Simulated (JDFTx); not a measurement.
SrHI:

```
I Sr H
1.0
     4.37100    0.00000    0.00000
     0.00000    4.37100    0.00000
     0.00000    0.00000    8.45000
I Sr H
2 2 2
Direct
  0.50000 0.00000 0.30000
  0.00000 0.50000 0.70000
  0.50000 0.00000 0.80000
  0.00000 0.50000 0.20000
  0.50000 0.50000 0.00000
  0.00000 0.00000 0.00000
```

```yaml
Program: JDFTx 1.7.0 (patched build)
Task: relaxation of cell and atoms
Functional: PBEsol
Potentials_or_basis: PseudoDojo-SR-PBEsol-0.4.1-standard with smoothed tails
Cutoff: 980 eV
Density_cutoff: 7837 eV
k_mesh: 5 × 5 × 2
Occupations: fermi-dirac, width 0.05 eV
Spin: no spin polarisation
```

At the start: pressure -0.6 GPa; volume 26.91 Å³/atom.

**Question.** How do energy, volume and symmetry change on relaxing?

**Answer.** Over 16 steps the energy falls by 176.7 meV/atom and the volume is 25.02 Å³/atom (-7.0 %); space group P4/nmm (No. 129, to 0.05 Å).

The path:
| step | energy change (eV) | largest force (eV/Å) | pressure (GPa) | volume (Å³) |
| --- | --- | --- | --- | --- |
| 1 | 0.0000 | 1.7009 | -0.55 | 161.44 |
| 2 | -0.2356 | 1.5359 | -0.80 | 161.16 |
| 3 | -0.7899 | 0.9790 | -0.48 | 156.41 |
| 4 | -0.9171 | 0.7401 | -0.32 | 154.91 |
| 5 | -1.0065 | 0.4691 | -0.16 | 153.62 |
| 6 | -1.0528 | 0.1683 | -0.01 | 152.54 |
| 7 | -1.0585 | 0.0112 | 0.05 | 152.16 |
| 8 | -1.0588 | 0.0044 | 0.01 | 152.28 |
| 9 | -1.0590 | 0.0022 | -0.01 | 152.34 |
| 10 | -1.0593 | 0.0026 | -0.01 | 152.23 |
| 11 | -1.0596 | 0.0054 | -0.04 | 152.12 |
| 12 | -1.0599 | 0.0100 | 0.03 | 151.50 |
| 13 | -1.0602 | 0.0066 | -0.03 | 151.30 |
| 14 | -1.0603 | 0.0079 | 0.04 | 150.71 |
| 15 | -1.0603 | 0.0029 | 0.02 | 150.02 |
| 16 | -1.0603 | 0.0015 | 0.00 | 150.11 |

Final structure:
```yaml
crystal:
  lattice:
    - [4.27528, 0.00000, 0.00000]
    - [0.00000, 4.27528, 0.00000]
    - [0.00000, 0.00000, 8.21235]
  atoms:
    - { symbol: I, position: [0.50000, 0.00000, 0.33192] }
    - { symbol: I, position: [0.00000, 0.50000, 0.66808] }
    - { symbol: Sr, position: [0.50000, 0.00000, 0.84495] }
    - { symbol: Sr, position: [0.00000, 0.50000, 0.15505] }
    - { symbol: H, position: [0.50000, 0.50000, 0.00000] }
    - { symbol: H, position: [0.00000, 0.00000, 0.00000] }
```

Caveat: the plane waves are those of the starting cell, so after so large a change of volume the result is rough.

Run time: the PBEsol cell relaxation behind this (6 atoms in its input) took 25 min on 2 threads of Arm Neoverse V1. The command was `jdftx -c 2 -i SrHI.in -o SrHI.out`. The host was shared with other jobs, which can slow a run.
